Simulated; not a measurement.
# Relaxation: RbGdS2

Run with:

```bash
dft run input.yaml --threads 2 --pin off --max-ram 4096MiB --backend cpu --events-out ev --progress --plain --runs-dir out
```

Input:

```yaml
crystal:
  lattice:
    - [2.07400787, 1.19743623, 7.71908465]
    - [-4.14801574, 2.39487247, 15.43816929]
    - [0.0, -2.39486234, 7.71908465]
  atoms:
    - { symbol: Rb, position: [0.0, 0.0, 0.0], spin: 0.0 }
    - { symbol: Rb, position: [0.0, 0.5, 0.0], spin: 0.0 }
    - { symbol: Gd, position: [0.5, 0.25, 0.5], spin: 7.0 }
    - { symbol: Gd, position: [0.5, 0.75, 0.5], spin: -7.0 }
    - { symbol: S, position: [0.2324, 0.1162, 0.2324], spin: 0.0 }
    - { symbol: S, position: [0.2324, 0.6162, 0.2324], spin: 0.0 }
    - { symbol: S, position: [0.7676, 0.3838, 0.7676], spin: 0.0 }
    - { symbol: S, position: [0.7676, 0.8838, 0.7676], spin: 0.0 }
kpoints:
  mp_grid: { grid: [5, 3, 5], shift: [0, 0, 0] }
magnetization:
  spin_polarized: true
scf:
  occupations: { method: methfessel_paxton, width: 0.0324 }
  lower_state_search: "off"
hamiltonian:
  pseudopotentials: { kind: paw }
  xc: pbe
basis:
  ecutwfc: 420
  fft_grid_basis: typed
relax:
  max_steps: 40
  cell: { p_target: 20.0 }
  f_tol: 0.03
output:
  forces: true
  stress: true
  eigenvalues: true
  bader: true
  populations: true
  elf: true
  write_potential: true
  volumetric_format: npy
  dos:
    e_range: [-12, 8]
    de: 0.05
    projected: { site_lists: { Gd: [Gd], Rb: [Rb], S: [S] } }
checkpoint:
  read: saved_state
```

Origin of the cell: a database entry, scaled a little.

The saved state is a converged single point of the same cell, with its larger moments on Gd3 up, Gd4 down.

Steps («new basis» is an SCF on plane waves selected anew at the same cell):

```tsv
step	ΔH (meV/atom)	max force component (eV/Å)	P (GPa)	volume (Å³)	SCF iterations	step was
1	0.0	0.318	-1.04	230.04	7	accepted
2	-423.3	0.562	8.65	197.72	9	accepted
3	-559.2	0.049	21.57	170.93	7	accepted
4	-560.7	0.009	19.69	173.69	6	accepted
5	-560.7	0.002	20.00	173.24	4	accepted
6	-560.4	0.002	19.99	173.24	7	new basis
```

Before:

Space group R-3m (No. 166); the run's cell has a = 8.082 Å, b = 16.164 Å, c = 8.082 Å, α = 29.74°, β = 29.74°, γ = 29.74°. Shortest distances: Gd–S 2.84 Å, Rb–S 3.35 Å.

The relaxed structure.

Space group R-3m (No. 166); the run's cell has a = 7.415 Å, b = 14.829 Å, c = 7.415 Å, α = 29.34°, β = 29.35°, γ = 29.34°. Shortest distances: Gd–S 2.63 Å, Rb–S 2.98 Å.

```yaml
crystal:
  lattice:
    - [1.87752, 1.08520, 7.09046]
    - [-3.75517, 2.16805, 14.18131]
    - [-0.00104, -2.16858, 7.09046]
  atoms:
    - { symbol: Rb, position: [0.00000, 0.00000, 0.00000] }
    - { symbol: Rb, position: [0.00000, 0.50000, 0.00000] }
    - { symbol: Gd, position: [0.50000, 0.25000, 0.50000] }
    - { symbol: Gd, position: [0.50000, 0.75000, 0.50000] }
    - { symbol: S, position: [0.23720, 0.11841, 0.23720] }
    - { symbol: S, position: [0.23720, 0.61841, 0.23720] }
    - { symbol: S, position: [0.76280, 0.38159, 0.76280] }
    - { symbol: S, position: [0.76280, 0.88159, 0.76280] }
```

```
Enthalpy lowered by                                     : 560.4 meV/atom
Volume change                                           : -24.69 %
Final pressure                                          : 19.99 GPa
Relaxation steps listed                                 : 6
Gap on the mesh                                         : 1.65 eV
Site moments at the end (small spheres, which read low) : Gd3 +6.8, Gd4 -6.8 μB
Total moment                                            : 0.00 μB
```

Caveats: f shells without a U or exact exchange are poorly placed; no spin-orbit coupling, though heavy elements are present; the magnetic state was chosen at the start cell and may not be the lowest after relaxing; the relaxation held the start's symmetry, so the end may be a saddle point.

Time: 350 s of wall time on 2 CPU thread(s) of a shared host, from a saved density.
